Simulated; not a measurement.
## NbAs$_{2}$: computed DOS

```
Nb As
1.0
     4.68400   -1.69800    0.00000
     4.68400    1.69800    0.00000
    -3.83093    0.00000    6.79326
Nb As
2 4
Direct
  0.15740 0.15740 0.19650
  0.84260 0.84260 0.80350
  0.40590 0.40590 0.10840
  0.59410 0.59410 0.89160
  0.86000 0.86000 0.47200
  0.14000 0.14000 0.52800
```

The conventional cell has a = 9.368 Å, b = 3.396 Å, c = 7.799 Å, α = 90.00°, β = 119.42°, γ = 90.00°. Nb (atom 1) is surrounded by 8 As at 2.66 to 2.74 Å and 1 Nb at 3.04 Å. Around As (atom 3) lie 5 Nb at 2.70 to 2.74 Å and 3 As at 2.98 to 3.07 Å. As (atom 5) is surrounded by 1 As at 2.44 Å and 3 Nb at 2.66 to 2.67 Å.

The cell is a measured one (Crystallography Open Database entry 2004123); the temperature and pressure of the measurement aren't taken into account, and nothing was relaxed.

The calculation used DFT, PBE, all-electron LAPW, scalar-relativistic.

The runs use a Γ-centred 9×9×4 k mesh, Fermi–Dirac smearing of 0.05 eV, basis error target 1 meV/atom, no spin polarisation.

States per eV and cell, averaged over 0.4 eV, from -13.0 to 6.8 eV, with energies (bin centres) from the Fermi level; empty bins are left out. The partial columns, the largest 4 alone, are projections on Löwdin-orthogonalised atomic shells (those that the program's projection atoms carry: the occupied ones and, for some elements, an empty d or f shell; other empty shells have no column), summed over atoms of an element. Weights on diffuse s and p shells depend on that basis and aren't pure angular character.

| E (eV) | total | As 4p | Nb 4d | As 4s | Nb 5s |
| --- | --- | --- | --- | --- | --- |
| -12.9 | 0.81 | 0.09 | 0.02 | 0.53 | 0.16 |
| -12.5 | 1.10 | 0.14 | 0.04 | 0.73 | 0.17 |
| -12.1 | 1.68 | 0.20 | 0.09 | 1.17 | 0.19 |
| -11.7 | 2.74 | 0.30 | 0.21 | 2.00 | 0.19 |
| -11.3 | 1.72 | 0.18 | 0.18 | 1.22 | 0.11 |
| -10.9 | 2.06 | 0.21 | 0.26 | 1.50 | 0.07 |
| -10.5 | 1.66 | 0.20 | 0.20 | 1.19 | 0.04 |
| -10.1 | 3.05 | 0.27 | 0.49 | 2.22 | 0.04 |
| -9.7 | 2.22 | 0.20 | 0.33 | 1.63 | 0.03 |
| -9.3 | 0.95 | 0.12 | 0.11 | 0.69 | 0.01 |
| -8.9 | 0.79 | 0.07 | 0.10 | 0.61 | 0.01 |
| -8.5 | 0.31 | 0.01 | 0.04 | 0.25 | 0.00 |
| -6.1 | 0.11 | 0.08 | 0.02 | 0.00 | 0.01 |
| -5.7 | 2.16 | 1.54 | 0.43 | 0.04 | 0.11 |
| -5.3 | 3.73 | 2.63 | 0.76 | 0.11 | 0.16 |
| -4.9 | 2.74 | 1.87 | 0.58 | 0.14 | 0.11 |
| -4.5 | 2.97 | 2.02 | 0.63 | 0.18 | 0.09 |
| -4.1 | 2.55 | 1.75 | 0.54 | 0.14 | 0.08 |
| -3.7 | 3.13 | 2.03 | 0.75 | 0.18 | 0.11 |
| -3.3 | 3.41 | 2.02 | 1.04 | 0.18 | 0.11 |
| -2.9 | 3.98 | 2.34 | 1.30 | 0.18 | 0.09 |
| -2.5 | 5.04 | 2.78 | 1.92 | 0.16 | 0.09 |
| -2.1 | 6.32 | 3.26 | 2.74 | 0.13 | 0.07 |
| -1.7 | 6.48 | 3.24 | 2.93 | 0.11 | 0.05 |
| -1.3 | 5.16 | 2.58 | 2.36 | 0.07 | 0.04 |
| -0.9 | 4.48 | 2.16 | 2.14 | 0.05 | 0.03 |
| -0.5 | 2.28 | 1.03 | 1.14 | 0.04 | 0.01 |
| -0.1 | 0.49 | 0.18 | 0.29 | 0.01 | 0.00 |
| 0.3 | 0.94 | 0.24 | 0.64 | 0.04 | 0.00 |
| 0.7 | 3.23 | 0.63 | 2.33 | 0.16 | 0.02 |
| 1.1 | 3.34 | 0.95 | 2.03 | 0.21 | 0.03 |
| 1.5 | 3.71 | 1.06 | 2.09 | 0.36 | 0.04 |
| 1.9 | 4.89 | 1.31 | 2.81 | 0.52 | 0.04 |
| 2.3 | 4.16 | 1.05 | 2.47 | 0.44 | 0.04 |
| 2.7 | 3.58 | 1.03 | 2.06 | 0.28 | 0.05 |
| 3.1 | 5.08 | 1.59 | 2.88 | 0.31 | 0.06 |
| 3.5 | 4.06 | 1.72 | 1.84 | 0.20 | 0.06 |
| 3.9 | 2.96 | 1.43 | 1.18 | 0.12 | 0.04 |
| 4.3 | 4.56 | 2.35 | 1.69 | 0.10 | 0.05 |
| 4.7 | 4.25 | 2.29 | 1.45 | 0.07 | 0.06 |
| 5.1 | 3.77 | 2.07 | 1.19 | 0.07 | 0.09 |
| 5.5 | 4.56 | 2.49 | 1.26 | 0.08 | 0.18 |
| 5.9 | 1.99 | 0.96 | 0.52 | 0.04 | 0.16 |
| 6.3 | 1.56 | 0.28 | 0.12 | 0.05 | 0.48 |
| 6.7 | 2.31 | 0.36 | 0.14 | 0.07 | 0.63 |

(1) Which of the resolved shells contributes most within 0.3 eV of the Fermi level?

(2) Where is the centre of the filled Nb 4d states between -14 eV and the top of the filled states?

Answers

(1) Nb 4d, with 62 % of all states there; As 4p follows with 33 %.

(2) -3.12 eV from the Fermi level.

Timing: the run behind this (6 atoms in its input) took 3.4 min of wall time on 2 threads (processor not recorded). The program was a development build.
